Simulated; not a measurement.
**NaBi: how the free axis answers a strain**

NaBi, P4/mmm, a = 3.364 Å, c = 4.897 Å. The structure is a Materials Project entry; whether it is the stable form wasn't checked. The program: PBEsol, PAW, 420 eV, Γ-centred 12×12×10 mesh on 2 atoms, Gaussian smearing 0.10 eV; no spin polarisation. Series: uniaxial strain along c, with a, b and atoms relaxed; x is the strain in per cent. y is the change of a in per cent of 3.364 Å.

```tsv
x (%)	y (%)
-4.5	?
-3.0	0.64
-1.5	0.30
0.0	0.00
1.5	-0.17
3.0	-0.35
4.5	-0.51
```

Problem. Fit y = c1 x + c2 x² to the other rows, say what c1 measures, and predict the missing y.

Solution. Least squares on the rows shown. y = −0.1688 x + 0.01366 x². So −c1 = 0.169 is Poisson's ratio for this pair of axes. With a term in x³ added, the coefficient of x becomes -0.1491, 12 % less, which shows how far this figure hangs on the form. At x = -4.5 the fit asked for gives 1.04 %. The run gave 1.07 %, so the fit is 0.03 % too low, within the rms miss on the fitted rows (0.03 %).

Spin–orbit coupling is left out, which can shift energies with elements as heavy as these.

Wall-clock times with 2 atoms in the input, where recorded: PBEsol single point, 4.5 s; PBEsol cell relaxation (6 runs), 10 to 15 s each. They ran on one thread (processor not recorded). The times give a sense of scale, and aren't a controlled comparison. The program was a development build.
